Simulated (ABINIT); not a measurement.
# SiC (Moissanite 3C) (F-43m) in ABINIT: a series of runs

The runs below take SiC (Moissanite 3C) through single point, relaxation of cell and atoms, with LDA, PBEsol.

Program: ABINIT 10.8.3 (patched build). These are calculated values, not measurements. Logs are shortened: lines on timing, memory, paths and dates and some standing lists are left out, and cuts for length are marked. The log counts tension as positive stress, the text compression.

**What was measured.**

“Insight into the structural, elastic and electronic properties of a new orthorhombic 6O-SiC polytype”, 2020, pmc:7200658 quotes, for a bulk crystal of SiC: band gap 2.4 eV (indirect).

The results are compared with them further down.

## Step 1: Starting point

Symmetry: F-43m, No. 216, cubic system. Conventional cell: a = 4.358 Å, b = 4.358 Å, c = 4.358 Å, α = 90.00°, β = 90.00°, γ = 90.00°. Si (site symmetry -43m) is surrounded by 4 C at 1.89 Å. Around C (site symmetry -43m) lie 4 Si at 1.89 Å.

## Step 2: Single point, LDA

run.abi reads:

```
pp_dirpath "./"
pseudos "Si.upf, C.upf"

acell 5.8233258895 5.8233258895 5.8233258895
rprim
     0.0000000000     0.7071067812     0.7071067812
     0.7071067812     0.0000000000     0.7071067812
     0.7071067812     0.7071067812     0.0000000000
ntypat 2
znucl 14 6
natom 2
typat 1 2
xcart
     0.0000000000     0.0000000000     0.0000000000
     3.2685000000     3.2685000000     3.2685000000 Angstrom

ecut 1006.821291 eV

kptopt 1
ngkpt 8 8 8
nshiftk 1
shiftk 0.0 0.0 0.0

ixc 7

nband 8
occopt 3
tsmear 0.00183747

nstep 100
tolvrs 1.0e-10

iomode 3
prtwf 0
prtden 0
prteig 0
prtebands 0
enunit 2
```

Potentials or basis: PseudoDojo NC SR LDA v0.4.1 standard.

Started as:

```
$ abinit run.abi > log 2>&1
```

run.abo:

```text
.Version 10.8.3 of ABINIT
 Symmetries : space group F-4 3 m (#216); Bravais cF (face-center cubic)
================================================================================
 Values of the parameters that define the memory need of the present run
     intxc =       0    ionmov =       0      iscf =       7    lmnmax =       6
     lnmax =       6     mgfft =      32  mpssoang =       3    mqgrid =    3001
     natom =       2  nloc_mem =       1    nspden =       1   nspinor =       1
    nsppol =       1      nsym =      24    n1xccc =    2501    ntypat =       2
    occopt =       3   xclevel =       1
       mpw =        1514          nfft =       32768          nkpt =          29
================================================================================
================================================================================

--------------------------------------------------------------------------------
------------- Echo of variables that govern the present computation ------------
--------------------------------------------------------------------------------
 -outvars: echo values of preprocessed input variables --------
            acell      5.8233258895E+00  5.8233258895E+00  5.8233258895E+00 Bohr
              amu      2.80855000E+01  1.20110000E+01
             ecut      3.70000000E+01 Hartree
           enunit           2
              ixc           7
         kptrlatt        8    0    0      0    8    0      0    0    8
          kptrlen      4.65866071E+01
            natom           2
            nband           8
            ngfft          32      32      32
             nkpt          29
            nstep         100
             nsym          24
           ntypat           2
           occopt           3
           prtden           0
        prtebands           0
           prteig           0
            prtwf           0
            rprim      0.0000000000E+00  7.0710678120E-01  7.0710678120E-01
                       7.0710678120E-01  0.0000000000E+00  7.0710678120E-01
                       7.0710678120E-01  7.0710678120E-01  0.0000000000E+00
          spgroup         216
           tolvrs      1.00000000E-10
           tsmear      1.83747000E-03 Hartree
            typat      1  2
           xangst      0.0000000000E+00  0.0000000000E+00  0.0000000000E+00
                       3.2684999978E+00  3.2684999978E+00  3.2684999978E+00
            xcart      0.0000000000E+00  0.0000000000E+00  0.0000000000E+00
                       6.1765698384E+00  6.1765698384E+00  6.1765698384E+00
             xred      0.0000000000E+00  0.0000000000E+00  0.0000000000E+00
                       7.5000000000E-01  7.5000000000E-01  7.5000000000E-01
            znucl       14.00000    6.00000

================================================================================

 chkinp: Checking input parameters for consistency.

================================================================================
== DATASET  1 ==================================================================

--- !DatasetInfo
iteration_state: {dtset: 1, }
dimensions: {natom: 2, nkpt: 29, mband: 8, nsppol: 1, nspinor: 1, nspden: 1, mpw: 1514, }
cutoff_energies: {ecut:  37.0, pawecutdg:  -1.0, }
electrons: {nelect:   8.00000000E+00, charge:   0.00000000E+00, occopt:   3.00000000E+00, tsmear:   1.83747000E-03, }
meta: {optdriver: 0, ionmov: 0, optcell: 0, iscf: 7, paral_kgb: 0, }
...

 Exchange-correlation functional for the present dataset will be:
  LDA: Perdew-Wang 92 LSD fit to Ceperley-Alder data - ixc=7
  J.P.Perdew and Y.Wang, PRB 45, 13244 (1992)

 Real(R)+Recip(G) space primitive vectors, cartesian coordinates (Bohr,Bohr^-1):
 R(1)=  0.0000000  4.1177132  4.1177132  G(1)= -0.1214266  0.1214266  0.1214266
 R(2)=  4.1177132  0.0000000  4.1177132  G(2)=  0.1214266 -0.1214266  0.1214266
 R(3)=  4.1177132  4.1177132  0.0000000  G(3)=  0.1214266  0.1214266 -0.1214266
 Unit cell volume ucvol=  1.3963629E+02 bohr^3
 Angles (23,13,12)=  6.00000000E+01  6.00000000E+01  6.00000000E+01 degrees

 getcut: wavevector=  0.0000  0.0000  0.0000  ngfft=  32  32  32
         ecut(hartree)=     37.000   => boxcut(ratio)=   2.00684

--- Pseudopotential description ------------------------------------------------
- pspini: atom type   1  psp file is ./Si.upf
12 -1012 2 -1 1510                            pspcod,pspxc,lmax,lloc,mmax
     nproj     2     2     2

- pspini: atom type   2  psp file is ./C.upf
12 -1012 1 -1 1234                            pspcod,pspxc,lmax,lloc,mmax
     nproj     2     2     0

   8.81685569E+01                                ecore*ucvol(ha*bohr**3)
--------------------------------------------------------------------------------

================================================================================

--- !BeginCycle
iteration_state: {dtset: 1, }
solver: {iscf: 7, nstep: 100, nline: 4, wfoptalg: 0, }
tolerances: {tolvrs: 1.00E-10, }
...

     iter   Etot(hartree)      deltaE(h)  residm     vres2
 ETOT  1  -10.206600439521    -1.021E+01 1.193E-01 4.064E+02
 ETOT  2  -10.268694696283    -6.209E-02 1.450E-02 1.850E+02
 ETOT  3  -10.316325582897    -4.763E-02 3.620E-03 1.839E-01
 ETOT  4  -10.316376216091    -5.063E-05 1.576E-03 1.750E-03
 ETOT  5  -10.316376500209    -2.841E-07 3.714E-04 7.253E-05
 ETOT  6  -10.316376510226    -1.002E-08 3.757E-04 2.381E-07
 ETOT  7  -10.316376510247    -2.126E-11 1.223E-04 1.198E-09
 ETOT  8  -10.316376510247     4.974E-14 1.320E-04 1.676E-10
 ETOT  9  -10.316376510247    -2.345E-13 4.074E-05 5.824E-13

 At SCF step    9       vres2   =  5.82E-13 < tolvrs=  1.00E-10 =>converged.

 Cartesian components of stress tensor (hartree/bohr^3)
  sigma(1 1)=  1.77005112E-04  sigma(3 2)=  0.00000000E+00
  sigma(2 2)=  1.77005112E-04  sigma(3 1)=  0.00000000E+00
  sigma(3 3)=  1.77005112E-04  sigma(2 1)=  0.00000000E+00

--- !ResultsGS
iteration_state: {dtset: 1, }
comment   : Summary of ground state results
lattice_vectors:
- [  0.0000000,   4.1177132,   4.1177132, ]
- [  4.1177132,   0.0000000,   4.1177132, ]
- [  4.1177132,   4.1177132,   0.0000000, ]
lattice_lengths: [   5.82333,    5.82333,    5.82333, ]
lattice_angles: [ 60.000,  60.000,  60.000, ] # degrees, (23, 13, 12)
lattice_volume:   1.3963629E+02
convergence: {deltae: -2.345E-13, res2:  5.824E-13, residm:  4.074E-05, diffor: null, }
etotal    :  -1.03163765E+01
entropy   :   0.00000000E+00
fermie    :   2.85759547E-01
cartesian_stress_tensor: # hartree/bohr^3
- [  1.77005112E-04,   0.00000000E+00,   0.00000000E+00, ]
- [  0.00000000E+00,   1.77005112E-04,   0.00000000E+00, ]
- [  0.00000000E+00,   0.00000000E+00,   1.77005112E-04, ]
pressure_GPa:  -5.2077E+00
xred      :
- [  0.0000E+00,   0.0000E+00,   0.0000E+00, Si]
- [  7.5000E-01,   7.5000E-01,   7.5000E-01,  C]
cartesian_forces: # hartree/bohr
- [ -0.00000000E+00,  -0.00000000E+00,  -0.00000000E+00, ]
- [ -0.00000000E+00,  -0.00000000E+00,  -0.00000000E+00, ]
force_length_stats: {min:   0.00000000E+00, max:   0.00000000E+00, mean:   0.00000000E+00, }
...

 Integrated electronic density in atomic spheres:
 ------------------------------------------------
 Atom  Sphere_radius  Integrated_density
    1        2.00000          1.94546505
    2        2.00000          4.20941694
================================================================================

 ----iterations are completed or convergence reached----

 Mean square residual over all n,k,spin=   27.909E-08; max=  40.743E-06
 reduced coordinates (array xred) for    2 atoms
       0.000000000000      0.000000000000      0.000000000000
       0.750000000000      0.750000000000      0.750000000000
 rms dE/dt=  0.0000E+00; max dE/dt=  0.0000E+00; dE/dt below (all hartree)
    1       0.000000000000      0.000000000000      0.000000000000
    2       0.000000000000      0.000000000000      0.000000000000

 cartesian coordinates (angstrom) at end:
    1      0.00000000000000     0.00000000000000     0.00000000000000
    2      3.26849999781708     3.26849999781708     3.26849999781708

 cartesian forces (hartree/bohr) at end:
    1     -0.00000000000000    -0.00000000000000    -0.00000000000000
    2     -0.00000000000000    -0.00000000000000    -0.00000000000000
 frms,max,avg= 0.0000000E+00 0.0000000E+00   0.000E+00  0.000E+00  0.000E+00 h/b

 cartesian forces (eV/Angstrom) at end:
    1     -0.00000000000000    -0.00000000000000    -0.00000000000000
    2     -0.00000000000000    -0.00000000000000    -0.00000000000000
 frms,max,avg= 0.0000000E+00 0.0000000E+00   0.000E+00  0.000E+00  0.000E+00 e/A
 length scales=  5.823325889500  5.823325889500  5.823325889500 bohr
              =  3.081571350294  3.081571350294  3.081571350294 angstroms
 Fermi (or HOMO) energy (hartree) =   0.28576   Average Vxc (hartree)=  -0.42137
 Eigenvalues (hartree) for nkpt=  29  k points:
 kpt#   1, nband=  8, wtk=  0.00195, kpt=  0.0000  0.0000  0.0000 (reduced coord)
  -0.30203    0.26116    0.26116    0.26116    0.49215    0.52586    0.52586    0.52586
      occupation numbers for kpt#   1
   2.00000    2.00000    2.00000    2.00000    0.00000    0.00000    0.00000    0.00000
 prteigrs : prtvol=0 or 1, do not print more k-points.

 Fermi (or HOMO) energy (eV) =   7.77591   Average Vxc (eV)= -11.46605
 Eigenvalues (   eV  ) for nkpt=  29  k points:
 kpt#   1, nband=  8, wtk=  0.00195, kpt=  0.0000  0.0000  0.0000 (reduced coord)
  -8.21871    7.10657    7.10657    7.10657   13.39204   14.30931   14.30931   14.30931
 prteigrs : prtvol=0 or 1, do not print more k-points.

--- !EnergyTerms
iteration_state     : {dtset: 1, }
comment             : Components of total free energy in Hartree
kinetic             :  5.91848935007550E+00
hartree             :  1.15542772939398E+00
xc                  : -3.77802530689041E+00
Ewald energy        : -1.04656108845035E+01
psp_core            :  6.31415799874049E-01
local_psp           : -4.07529833348383E+00
non_local_psp       :  2.97225136504811E-01
internal            : -1.03163765090294E+01
'-kT*entropy'       : -1.21775849361451E-09
total_energy        : -1.03163765102472E+01
total_energy_eV     : -2.80722905879301E+02
band_energy         :  3.63837593396012E-01
...

 Cartesian components of stress tensor (hartree/bohr^3)
  sigma(1 1)=  1.77005112E-04  sigma(3 2)=  0.00000000E+00
  sigma(2 2)=  1.77005112E-04  sigma(3 1)=  0.00000000E+00
  sigma(3 3)=  1.77005112E-04  sigma(2 1)=  0.00000000E+00

-Cartesian components of stress tensor (GPa)         [Pressure= -5.2077E+00 GPa]
- sigma(1 1)=  5.20767018E+00  sigma(3 2)=  0.00000000E+00
- sigma(2 2)=  5.20767018E+00  sigma(3 1)=  0.00000000E+00
- sigma(3 3)=  5.20767018E+00  sigma(2 1)=  0.00000000E+00

== END DATASET(S) ==============================================================
================================================================================

 -outvars: echo values of variables after computation  --------
            acell      5.8233258895E+00  5.8233258895E+00  5.8233258895E+00 Bohr
           etotal     -1.0316376510E+01
            fcart     -0.0000000000E+00 -0.0000000000E+00 -0.0000000000E+00
                      -0.0000000000E+00 -0.0000000000E+00 -0.0000000000E+00
            rprim      0.0000000000E+00  7.0710678120E-01  7.0710678120E-01
                       7.0710678120E-01  0.0000000000E+00  7.0710678120E-01
                       7.0710678120E-01  7.0710678120E-01  0.0000000000E+00
           strten      1.7700511156E-04  1.7700511156E-04  1.7700511156E-04
                       0.0000000000E+00  0.0000000000E+00  0.0000000000E+00
           xangst      0.0000000000E+00  0.0000000000E+00  0.0000000000E+00
                       3.2684999978E+00  3.2684999978E+00  3.2684999978E+00
             xred      0.0000000000E+00  0.0000000000E+00  0.0000000000E+00
                       7.5000000000E-01  7.5000000000E-01  7.5000000000E-01
 Calculation completed.
```

Wall time 7.9 s (1 thread of Arm Neoverse V2, shared host); peak memory 0.1 GiB.

What came out:

```
Free energy                                           : -280.7229 eV
Pressure                                              : -5.2 GPa
Band gap on the k mesh                                : 1.33 eV, indirect (least direct gap 4.53 eV)
Valence electrons inside the program's atomic spheres : Si 1.95; C 4.21
```

## Step 3: Single point, PBEsol

run.abi reads:

```
# Pseudopotentials
pp_dirpath "./"
pseudos "Si.upf, C.upf"

# Structure
acell 3*1.0
rprim
     0.0000000000     4.1177132256     4.1177132256
     4.1177132256     0.0000000000     4.1177132256
     4.1177132256     4.1177132256     0.0000000000
ntypat 2
znucl 14 6
natom 2
typat 1 2
xred
     0.0000000000     0.0000000000     0.0000000000
     0.7500000000     0.7500000000     0.7500000000

# Plane-wave basis
ecut 37.0

# k points
kptopt 1
ngkpt 8 8 8
nshiftk 1
shiftk 0.0 0.0 0.0

# Exchange and correlation
ixc -116133

# Bands and occupations
nband 8
occopt 3
tsmear 0.00183747

# SCF cycle
nstep 100
tolvrs 1.0e-10

# Output
iomode 3
prtwf 0
prteig 0
prtebands 0
enunit 2
prtden 1
prtvha 1
prtvclmb 1
prtpot 1
prtelf 1
```

Potentials or basis: PseudoDojo NC SR PBEsol v0.4.1 standard.

Started as:

```
$ abinit run.abi > log 2>&1
```

run.abo:

```text
.Version 10.8.3 of ABINIT
 Symmetries : space group F-4 3 m (#216); Bravais cF (face-center cubic)
================================================================================
 Values of the parameters that define the memory need of the present run
     intxc =       0    ionmov =       0      iscf =       7    lmnmax =       6
     lnmax =       6     mgfft =      32  mpssoang =       3    mqgrid =    3001
     natom =       2  nloc_mem =       1    nspden =       1   nspinor =       1
    nsppol =       1      nsym =      24    n1xccc =    2501    ntypat =       2
    occopt =       3   xclevel =       2
       mpw =        1514          nfft =       32768          nkpt =          29
================================================================================
================================================================================

--------------------------------------------------------------------------------
------------- Echo of variables that govern the present computation ------------
[... 215 lines left out ...]
- sigma(3 3)=  3.79441964E-01  sigma(2 1)=  0.00000000E+00

== END DATASET(S) ==============================================================
================================================================================

 -outvars: echo values of variables after computation  --------
            acell      1.0000000000E+00  1.0000000000E+00  1.0000000000E+00 Bohr
           etotal     -1.0255926692E+01
            fcart      6.3859142361E-31  1.2771828472E-31 -8.9402799305E-31
                      -6.3859142361E-31 -1.2771828472E-31  8.9402799305E-31
            rprim      0.0000000000E+00  4.1177132256E+00  4.1177132256E+00
                       4.1177132256E+00  0.0000000000E+00  4.1177132256E+00
                       4.1177132256E+00  4.1177132256E+00  0.0000000000E+00
           strten      1.2896970225E-05  1.2896970225E-05  1.2896970225E-05
                       0.0000000000E+00  0.0000000000E+00  0.0000000000E+00
           xangst      0.0000000000E+00  0.0000000000E+00  0.0000000000E+00
                       3.2684999978E+00  3.2684999978E+00  3.2684999978E+00
             xred      0.0000000000E+00  0.0000000000E+00  0.0000000000E+00
                       7.5000000000E-01  7.5000000000E-01  7.5000000000E-01
 Calculation completed.
```

It took 9.6 s on 1 thread of Arm Neoverse V1, shared host; peak memory 0.06 GiB.

What came out:

```
Free energy                                           : -279.0780 eV
Pressure                                              : -0.4 GPa
Band gap on the k mesh                                : 1.24 eV, indirect (least direct gap 4.46 eV)
Valence electrons inside the program's atomic spheres : Si 1.93; C 4.21
```

## Step 4: Relaxation of cell and atoms, PBEsol

run.abi reads:

```
# Pseudopotentials
pp_dirpath "./"
pseudos "Si.upf, C.upf"

# Structure
acell 5.8233258895 5.8233258895 5.8233258895
rprim
     0.0000000000     0.7071067812     0.7071067812
     0.7071067812     0.0000000000     0.7071067812
     0.7071067812     0.7071067812     0.0000000000
ntypat 2
znucl 14 6
natom 2
typat 1 2
chkprim 0
chksymtnons 0
tolsym 1.0e-6
xred
            0.0            0.0            0.0
            3/4            3/4            3/4

# Plane-wave basis
ecut 37.0
ecutsm 0.5

# k points
kptopt 1
ngkpt 8 8 8
nshiftk 1
shiftk 0.0 0.0 0.0

# Exchange and correlation
ixc -116133

# Bands and occupations
nband 8
occopt 3
tsmear 0.00183747

# SCF cycle
nstep 80
tolvrs 1.0e-12

# Output
iomode 3
prteig 0
prtebands 0
prtwf 0
prtden 0

# Relaxation
ionmov 22
optcell 2
ntime 50
tolmxf 2.0e-5
dilatmx 1.08
```

Started as:

```
$ abinit run.abi > log 2>&1
```

Wall time 24 s (1 thread of Arm Neoverse V2, shared host); peak memory 0.07 GiB.

The run converged. Its results:

* Free energy: -279.0776 eV
* Relaxed volume: 10.34 Å³/atom
* Relaxed cell: a = 3.081 Å, b = 3.081 Å, c = 3.081 Å, α = 60.00°, β = 60.00°, γ = 60.00°
* Space group after relaxing (to 0.05 Å): F-43m (No. 216)
* Energy gained by relaxing: 0.0 meV/atom
* Ionic steps: 3
* Pressure after relaxing: 0.0 GPa
* Band gap on the k mesh: 1.24 eV, indirect (least direct gap 4.46 eV)

Final structure:
```
Si C
1.0
     0.00000    2.17881    2.17881
     2.17881    0.00000    2.17881
     2.17881    2.17881    0.00000
Si C
1 1
Direct
  0.00000 0.00000 0.00000
  0.75000 0.75000 0.75000
```

## Step 5: The runs side by side

| task | level | potentials or basis | cell | cell freedom (optcell) | optimiser (ionmov) | cutoff smearing ecutsm (Ha) | force stop (Ha/bohr) | gap on the mesh (eV) | pressure (GPa) |
| --- | --- | --- | --- | --- | --- | --- | --- | --- | --- |
| single point | LDA | PseudoDojo NC SR LDA v0.4.1 standard | as given | - | - | - | - | 1.33 | -5.2 |
| single point | PBEsol | PseudoDojo NC SR PBEsol v0.4.1 standard | as given | - | - | - | - | 1.24 | -0.4 |
| relaxation of cell and atoms | PBEsol | PseudoDojo NC SR PBEsol v0.4.1 standard | relaxed | 2 | 22 | 0.5 | 2e-05 | 1.24 | 0.0 |

Alike in all rows: no spin polarisation; k mesh 8 × 8 × 8; cutoff (eV) 1007; smearing fermi-dirac 0.05 eV.

Total energies depend on the potentials used, so only differences within one code and one set of settings carry meaning.

## Step 6: How close it comes

Step 2. Measured gap of SiC: 2.4 eV (indirect; quoted in “Insight into the structural, elastic and electronic properties of a new orthorhombic 6O-SiC polytype”, 2020, pmc:7200658). This calculation gives 1.33 eV (-1.07 eV). The value is that of LDA on a finite k mesh, which can miss the band edges, without temperature or zero-point motion. Semilocal functionals fall short of measured gaps as a rule.

Step 3. Measured gap of SiC: 2.4 eV (indirect; quoted in “Insight into the structural, elastic and electronic properties of a new orthorhombic 6O-SiC polytype”, 2020, pmc:7200658). This calculation gives 1.24 eV (-1.16 eV). The value is that of PBEsol on a finite k mesh, which can miss the band edges, without temperature or zero-point motion. Semilocal functionals fall short of measured gaps as a rule.
